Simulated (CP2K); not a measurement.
The system is AlP.

```
P Al
1.0
     3.85444    0.00000    0.00000
     1.92722    3.33804    0.00000
     1.92722    1.11268    3.14714
P Al
1 1
Direct
  0.75000 0.75000 0.75000
  0.00000 0.00000 0.00000
```

Program: CP2K 2026.2. Alike in all runs: task band structure; potentials or basis POTENTIAL_UZH P GTH-PBE-q5, Al GTH-PBE-q3; TZVP-MOLOPT-PBE-GTH basis; no spin polarisation; cell as given; k mesh 8 × 8 × 8.

**Question.** Order these runs on this cell by their band gap on the k mesh, lowest first.
A. level PBE; smearing fermi-dirac 0.05 eV; EPS_DEFAULT 1.0E-10; NGRIDS 4; points a segment of the path (NPOINTS) 10; bands added on the path 6; CUTOFF of the grids 450 Ry
B. level TB-mBJ; smearing fermi-dirac 0.01 eV; EPS_DEFAULT 1.0E-9; NGRIDS 5; points a segment of the path (NPOINTS) 10; bands added on the path 6; CUTOFF of the grids 675 Ry
C. level PBEsol; smearing fermi-dirac 0.05 eV; EPS_DEFAULT 1.0E-10; NGRIDS 5; points a segment of the path (NPOINTS) 6; bands added on the path 2; CUTOFF of the grids 450 Ry

**Answer.** C (1.47 eV), A (1.64 eV), B (2.12 eV).

Caveats: the basis of atomic orbitals isn't converged, which shifts pressures, moduli and gaps; this is a model potential without an energy functional, so only levels have meaning (some runs).

Wall time of the runs with 2 atoms in the input: PBEsol band structure, 31 s; PBE band structure, 32 s; TB-mBJ band structure, 66 s. They ran on 2 threads of Arm Neoverse N1. Launch command: `OMP_NUM_THREADS=2 cp2k.psmp -i alp_bands.inp -o alp_bands.out`. Each time covers all that its run computed. The hosts were shared with other jobs.
